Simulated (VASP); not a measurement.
Input of a VASP 6.6.1 run:

INCAR

```
  PREC = Accurate
  ENCUT = 520
  EDIFF = 1E-8
  ISMEAR = -1
  SIGMA = 0.05
  LREAL = F
  LASPH = T
  NELM = 150
  ALGO = Fast
  ISIF = 2
  LWAVE = F
  LCHARG = F
  ISPIN = 2
  MAGMOM = 3 1.5
  LORBIT = 11
  LMAXMIX = 4
  GGA = PE
  LEFG = T
  NBANDS = 20
```

File KPOINTS:

```
Automatic mesh
0
Gamma
  16 16 11
```

Contents of POSCAR:

```
FeNi
1.0
    2.5745319718      0.0000000000      0.0000000000
    0.0000000000      2.5745319718      0.0000000000
    0.0000000000      0.0000000000      3.6407317501
Fe Ni
1 1
Direct
    0.0000000000      0.0000000000      0.0000000000
    0.5000000000      0.5000000000      0.5000000000
```

Potentials or basis: VASP PAW PBE potentials, release 64 (Fe, Ni).

Run with:

```console
$ cat potpaw_PBE.64/Fe/POTCAR potpaw_PBE.64/Ni/POTCAR > POTCAR
$ mpirun -np 1 vasp_std > vasp.out
```

Task: Predict the net moment.

Result: 3.35 μB per cell.

Task: Predict the band gap on the k mesh.

Result: None (metal or under the smearing width).

Electric field gradients, principal values (V/Å²):
| atom | Vxx | Vyy | Vzz |
| --- | --- | --- | --- |
| 1 Fe | -15.415 | -15.415 | 30.829 |
| 2 Ni | 3.050 | 3.050 | -6.101 |

Run time: the VASP run behind this (2 atoms in its input) took 3 min on one MPI rank of AMD EPYC 9R45 (Zen 5). The host was shared, so the time is rough.
